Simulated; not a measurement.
Input and command of a calculation (plane waves; scalar-relativistic PAW potentials unless the input names others):

```yaml
crystal:
  lattice:
    - [3.0919365161, 5.3553911397, 5.0742922929]
    - [-6.1838730322, 0.0, 5.0742922929]
    - [3.0919365161, -5.3553911397, 5.0742922929]
  atoms:
    - { symbol: Si, position: [0.3004416269, 0.6337749602, 0.4671082936], spin: 0.2 }
    - { symbol: Si, position: [0.6659687939, 0.9993021272, 0.8326354606] }
    - { symbol: Si, position: [0.5018625864, 0.8341647056, 0.1725780113] }
    - { symbol: Si, position: [0.5008313723, 0.339244678, 0.6685292531] }
    - { symbol: Si, position: [0.3330601797, 0.1681092901, 1.004868279] }
    - { symbol: Si, position: [0.6643187073, 0.4984817069, 0.3313301405] }
    - { symbol: Si, position: [1.0059113446, 0.8351959197, 0.667498039] }
    - { symbol: Si, position: [0.8382016123, 0.666393513, 1.0014426234] }
    - { symbol: Si, position: [0.1646634739, 0.9976520406, 0.3318150403] }
    - { symbol: Si, position: [0.8347759567, 0.1715349457, 0.4997268464] }
    - { symbol: Si, position: [0.1651483736, 0.4979968072, 0.830985374] }
    - { symbol: Si, position: [0.999276228, 0.3326095613, 0.1659428947] }
    - { symbol: Si, position: [0.5116334633, 0.6411400081, 0.8844467893], spin: 0.2 }
    - { symbol: Si, position: [0.8372347273, 1.0023710027, 0.1603881633] }
    - { symbol: Si, position: [0.7177801226, 0.8449667966, 0.4744733414], spin: 0.2 }
    - { symbol: Si, position: [0.6690376694, 0.32705483, 1.0039013939] }
    - { symbol: Si, position: [0.5002395909, 0.1677199554, 0.3366329596] }
    - { symbol: Si, position: [0.834386622, 0.5032996262, 0.6669062576] }
    - { symbol: Si, position: [0.1699662929, 0.8335729243, 1.0010532887] }
    - { symbol: Si, position: [0.9964733653, 0.6639471158, 0.3245323764] }
    - { symbol: Si, position: [0.3078066747, 1.0511134559, 0.67830013], spin: 0.2 }
    - { symbol: Si, position: [0.9937214967, 0.1705680606, 0.835704336] }
    - { symbol: Si, position: [0.3306137825, 0.4911990431, 0.1631400319] }
    - { symbol: Si, position: [0.1578657097, 0.3298066986, 0.4972804491] }
    - { symbol: Pb, position: [0.453802293, 0.7871356263, 0.6204689596], spin: 0.2 }
    - { symbol: C, position: [0.7906810927, 0.124014426, 0.9573477593] }
    - { symbol: C, position: [0.6311716374, 0.9650399082, 0.2859635249] }
    - { symbol: C, position: [0.6317065748, 0.4526301916, 0.797838304] }
    - { symbol: C, position: [0.4597866048, 0.2883888443, 0.1277981856] }
    - { symbol: C, position: [0.7964435766, 0.61933295, 0.4528048381] }
    - { symbol: C, position: [0.1192968583, 0.9645049707, 0.7983732415] }
    - { symbol: C, position: [0.961131519, 0.7931199382, 0.1217221776] }
    - { symbol: C, position: [0.2861381715, 0.1297769099, 0.4526662833] }
    - { symbol: C, position: [0.955055511, 0.2944648523, 0.6264532715] }
    - { symbol: C, position: [0.2859996166, 0.6194715048, 0.9631102432] }
    - { symbol: C, position: [0.1244872948, 0.4578206282, 0.2911539615] }
    - { symbol: C, position: [0.2846696644, 0.4452682243, 0.623811394] }
    - { symbol: C, position: [0.6317173959, 0.7935361556, 0.9700793574] }
    - { symbol: C, position: [0.4571447273, 0.6180029977, 0.2786015576] }
    - { symbol: C, position: [0.4602028223, 0.1367460241, 0.7983840626] }
    - { symbol: C, position: [0.2945650001, 0.9578289532, 0.1263173912] }
    - { symbol: C, position: [0.6244956199, 0.2929840578, 0.4612316667] }
    - { symbol: C, position: [0.9596507245, 0.6278983334, 0.7911622866] }
    - { symbol: C, position: [0.7924815258, 0.4576544081, 0.1251500066] }
    - { symbol: C, position: [0.111934891, 0.7904780606, 0.4513363311] }
    - { symbol: C, position: [0.8034126907, 0.9650507293, 0.6268694889] }
    - { symbol: C, position: [0.1243210748, 0.2918166732, 0.9591481925] }
    - { symbol: C, position: [0.9584833399, 0.1258148591, 0.2909877414] }
  host:
    lattice:
      - [3.0919365161, 0.0, 0.0]
      - [-1.545968258, 2.6776955698, 0.0]
      - [0.0, 0.0, 5.0742922929]
    atoms:
      - { symbol: Si, position: [0.3333333333, 0.6666666667, 0.4995817072] }
      - { symbol: Si, position: [0.6666666667, 0.3333333333, 0.9995817072] }
      - { symbol: C, position: [0.3333333333, 0.6666666667, 0.8754182928] }
      - { symbol: C, position: [0.6666666667, 0.3333333333, 0.3754182928] }
total_charge: 1
basis:
  ecutwfc: 420
  xc_grid: 2
kpoints:
  mp_grid: { grid: [2, 2, 2], shift: [0.5, 0.5, 0.5] }
hamiltonian:
  xc: pbe
scf:
  occupations: { method: gaussian, width: 0.01 }
  mixing: { algorithm: broyden, beta: 1.5, ndim: 1, preconditioner: none }
  max_iter: 100
output:
  forces: true
  eigenvalues: true
magnetization:
  spin_polarized: true
```

```bash
dft run input.yaml --threads 4 --pin off --max-ram 6144MiB --backend cpu --events-out ev --progress --plain --runs-dir out
```

Q: What will the program do with this input?

A: The program refuses it, because of mixing far too strong (scf.mixing: not typed → {"algorithm": "broyden", "beta": 1.5, "ndim": 1, "preconditioner": "none"}). Without that key it is accepted.

Abridged log:
```
Error: invalid value for `scf.mixing.beta`: must be finite and in (0, 1]; got 1.5
```